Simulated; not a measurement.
Here is a calculation.

input.yaml

```yaml
crystal:
  lattice:
    - [0.0, 2.383, 2.383]
    - [2.383, 0.0, 2.383]
    - [2.383, 2.383, 0.0]
  atoms:
    - { symbol: Lu, position: [0.0, 0.0, 0.0] }
    - { symbol: "N", position: [0.5, 0.5, 0.5] }
hamiltonian:
  xc: pbe
  pseudopotentials: { kind: paw }
kpoints:
  mp_grid: { grid: [10, 10, 10] }
  band_path:
    path:
      - [[0.0, 0.0, 0.0], [0.5, 0.0, 0.5], [0.5, 0.25, 0.75], [0.375, 0.375, 0.75], [0.0, 0.0, 0.0], [0.5, 0.5, 0.5], [0.625, 0.25, 0.625], [0.5, 0.25, 0.75], [0.5, 0.5, 0.5], [0.375, 0.375, 0.75]]
      - [[0.625, 0.25, 0.625], [0.5, 0.0, 0.5]]
    npoints: 14
scf:
  occupations: { method: fermi_dirac, width: 0.05 }
  n_extra_bands: 6
output:
  forces: true
  stress: true
  eigenvalues: true
  fatbands: false
```

Potentials or basis: built-in PAW.

Command:

```bash
$ dft run input.yaml --threads 2 --pin off --max-ram 5632MiB --backend cpu --events-out ev --progress --plain --runs-dir out
```

Problem. What does it give for the pressure?

Solution. -0.4 GPa.

Problem. Estimate the band gap on the k mesh.

Solution. None (metal or under the smearing width).

Levels at the corners of the path, in eV from the Fermi level:
```
point  band 13  band 14  band 15  band 16  band 17  band 18
    Γ     0.04     0.04     0.04     3.22     3.22     3.22
    X    -2.38    -0.62    -0.62    -0.05     7.47     7.55
    W    -2.41    -2.23    -2.23     4.22     4.22     8.10
    K    -2.69    -2.39    -1.59     2.48     6.69     7.74
    Γ     0.04     0.04     0.04     3.22     3.22     3.22
    L    -3.23    -2.72    -2.72     5.97     6.66     6.90
    U    -2.69    -2.39    -1.59     2.48     6.69     7.74
    W    -2.41    -2.23    -2.23     4.22     4.22     8.10
    L    -3.23    -2.72    -2.72     5.97     6.66     6.90
    K    -2.69    -2.39    -1.59     2.48     6.69     7.74
    U    -2.69    -2.39    -1.59     2.48     6.69     7.74
    X    -2.38    -0.62    -0.62    -0.05     7.47     7.55
```

Caveat: the pressure holds a Pulay correction of +0.4 GPa for the finite cutoff; spin-orbit coupling is left out, which moves the levels of the heavy elements.

The PBE band structure behind this (2 atoms in its input) took 1.1 s of wall time on 2 threads of Intel Xeon 6975P-C (Granite Rapids), with a peak memory of 0.37 GiB. The host was shared, so the time is rough. The program was a development build.
